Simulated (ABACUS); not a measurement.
Wanted: the native input for an ABACUS 3.10.1 run.

```yaml
Task: single point
Functional: PBE
Potentials_or_basis: PseudoDojo NC SR 0.4.1 PBE standard
Cutoff: 1361 eV
Density_cutoff: 5442 eV
Basis: DZP LCAO (the cutoffs set its grid)
k_mesh: 7 × 7 × 7
Occupations: fermi-dirac, width 0.05 eV
Spin: no spin polarisation
Radial_cutoff_of_the_potentials_pseudo_rcut: 10 bohr
SCF_threshold_on_the_density: 1e-07
Max_SCF_steps: 100
Eigensolver: genelpa
Mixing: broyden
Mixing_share: 0.7
Symmetry_key: 1
Bands: 24
```

Crystal: KNbO3.

```
Nb K O
1.0
     4.02918    0.00000    0.00000
     0.00000    4.02918    0.00000
     0.00000    0.00000    4.02918
Nb K O
1 1 3
Direct
  0.49842 0.49171 0.51247
  0.00548 0.00732 0.99458
  0.50461 0.49923 0.00112
  0.48537 0.00003 0.50695
  0.99989 0.50186 0.50330
```

The cell comes from a database or a generator and needn't be the stable form of this composition.

The cell isn't the ideal one: atoms moved at random, drawn with an rms of 0.05 Å.

One way to write it, as run:

INPUT

```
INPUT_PARAMETERS
suffix              KNbO3
calculation         scf
basis_type          lcao
pseudo_dir          ./
orbital_dir         ./
symmetry            1
dft_functional      pbe
ecutwfc             100
pseudo_rcut         10
nspin               1
nbands              24
ks_solver           genelpa
smearing_method     fd
smearing_sigma      0.00367493
scf_thr             1e-07
scf_nmax            100
mixing_type         broyden
mixing_beta         0.7
cal_force           1
cal_stress          1
out_mul             1
```

STRU

```
ATOMIC_SPECIES
Nb 92.9064 Nb.upf
K 39.0983 K.upf
O 15.9990 O.upf

NUMERICAL_ORBITAL
Nb_confined-atom_7au_3s2p2d1f.orb
K_confined-atom_10au_3s2p1d.orb
O_confined-atom_6au_2s2p1d.orb

LATTICE_CONSTANT
1.8897261246

LATTICE_VECTORS
4.0291827800 0.0000000000 0.0000000000
0.0000000000 4.0291827800 0.0000000000
0.0000000000 0.0000000000 4.0291827800

ATOMIC_POSITIONS
Direct

Nb
0.0
1
0.4984170000 0.4917080000 0.5124710000 1 1 1

K
0.0
1
0.0054820000 0.0073230000 -0.0054230000 1 1 1

O
0.0
3
0.5046100000 0.4992340000 0.0011210000 1 1 1
0.4853670000 0.0000350000 0.5069500000 1 1 1
-0.0001080000 0.5018630000 0.5032990000 1 1 1
```

KPT

```
K_POINTS
0
Gamma
7 7 7 0 0 0
```

Potentials or basis: PseudoDojo NC SR 0.4.1 PBE standard, DZP LCAO (the cutoffs set its grid).

Command:

```sh
$ OMP_NUM_THREADS=1 mpirun -np 4 abacus > log
```

Results of the run:

```yaml
Pressure: 1.0 GPa
Largest_force: 0.361 eV/Å
Band_gap_on_the_k_mesh: 1.51 eV, indirect (least direct gap 2.19 eV)
Mulliken_charges: Nb +0.86; K +0.83; O -0.56, -0.57 e
```

Caveat: the atomic orbitals were generated for these runs and aren't a published set; Mulliken charges move with the basis; an odd mesh through Γ misses points on the zone boundary, where band edges often lie; the basis of atomic orbitals isn't converged, which shifts pressures, moduli and gaps.

Wall time 15 s on 4 MPI ranks on Intel(R) Xeon(R) 6975P-C (Granite Rapids) (shared host), peak memory 0.72 GiB a rank.
